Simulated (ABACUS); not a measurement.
Pd:

```
Pd
1.0
     0.00000    1.94650    1.94650
     1.94650    0.00000    1.94650
     1.94650    1.94650    0.00000
Pd
1
Direct
  0.00000 0.00000 0.00000
```

Base run:

| Property | Result |
| --- | --- |
| Program | ABACUS 3.10.1 |
| Functional | TASK |
| Potentials or basis | SG15 ONCV 1.2 PBE |
| Cutoff | 1293 eV |
| Density cutoff | 5170 eV |
| Basis | plane waves |
| k mesh | 8 × 8 × 8 |
| Occupations | fermi-dirac, width 0.05 eV |
| Spin | no spin polarisation |

Its results: band gap on the k mesh none (metal or under the smearing width); pressure 505.1 GPa.

**Question.** The run is repeated on the same cell with these changes: functional from TASK to revTPSS. What comes out?

**Answer.** Band gap on the k mesh none (metal or under the smearing width); pressure -2.5 GPa.

Caveats: the potentials were made for another functional, which shifts forces and pressure; the pressure on the cell as given is tens of GPa (some runs).

Wall-clock times: TASK band structure, 26 s; revTPSS band structure, 27 s. They ran on 4 MPI ranks of Intel Xeon Platinum 8488C (Sapphire Rapids). Each time covers all that its run computed. The hosts were shared with other jobs, which can slow a run.
